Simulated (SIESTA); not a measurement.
Runs of SIESTA 5.4.2 on MnPt. The structure is tetragonal, space group P4/mmm (No. 123). Conventional cell: a = 2.830 Å, b = 2.830 Å, c = 3.660 Å, α = 90.00°, β = 90.00°, γ = 90.00°. Pt (site symmetry 4/mmm) has 8 Mn at 2.71 Å and 4 Pt at 2.83 Å as nearest neighbours. Around Mn (site symmetry 4/mmm) lie 8 Pt at 2.71 Å and 4 Mn at 2.83 Å. 

```csv
fixed moment (μB),pressure (GPa),moment (μB)
3.0,(a),3.00
2.0,-13.6,2.00
1.0,(b),1.00
4.0,3.1,4.00
5.0,13.3,5.00
```

Alike in all rows: task single point; level PBE; potentials or basis PseudoDojo 0.4 standard (PBE files), DZP (energy shift 0.003 Ry; two zetas on semicore shells); spin collinear, ferromagnetic start; cell as given; k mesh 9 × 9 × 7; smearing fermi-dirac 0.05 eV; grid cutoff 800 Ry; energy shift 0.003 Ry.

Q: Fill in the values left out.

A: (a) -5.9; (b) -16.9.

Caveats: short orbitals over semicore shells can move pressures by several GPa; the basis of atomic orbitals isn't converged, which shifts pressures, moduli and gaps; the total moment is fixed, so each spin has its own Fermi level; the moment is held away from its start (some runs).

Time and hardware: 5 timed runs behind this (PBE single point; inputs of 2 atoms) took 2.2 to 2.7 min of wall time each (median 2.4 min), on one thread of Intel Xeon Platinum 8259CL (Skylake/Cascade Lake). Launch command of the longest: `siesta < MnPt.fdf > MnPt.out 2>&1`. The hosts were shared with other jobs.
